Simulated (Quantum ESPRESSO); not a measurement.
The system is TaF3.

```
Ta F
1.0
     3.90120    0.00000    0.00000
     0.00000    3.90120    0.00000
     0.00000    0.00000    3.90120
Ta F
1 3
Direct
  0.00000 0.00000 0.00000
  0.00000 0.00000 0.50000
  0.00000 0.50000 0.00000
  0.50000 0.00000 0.00000
```

| Item | Value |
| --- | --- |
| Program | Quantum ESPRESSO 7.5 |
| Task | phonons |
| Functional | AM05 |
| Potentials or basis | GBRV 1.5 PBE |
| Cutoff | 762 eV |
| Density cutoff | 6095 eV |
| k mesh | 6 × 6 × 6, shifted |
| Occupations | cold, width 0.136 eV |
| Spin | no spin polarisation |
| Mixing beta | 0.5 |
| Most SCF iterations | 120 |
| SCF threshold | 8e-10 Ry |

Q: Which optical modes does the crystal have at the zone centre, and which show in infrared and Raman spectra?

A: The optical modes are T2u + 2T1u. Infrared active: 2T1u. None is Raman active.

Optical modes at Γ, degenerate ones joined:
```csv
cm⁻¹,components,symmetry,active in
221,3,T2u,silent
258,3,T1u,IR
755,3,T1u,IR
```

Caveat: the mesh is thin for the phonons of a metal; the cell is more than 3 GPa from zero pressure, which shifts response properties.

Run time: the AM05 phonon run behind this took 51 min on one thread of Intel Xeon at 2.5 GHz (Skylake/Cascade Lake). The host was shared with other jobs.
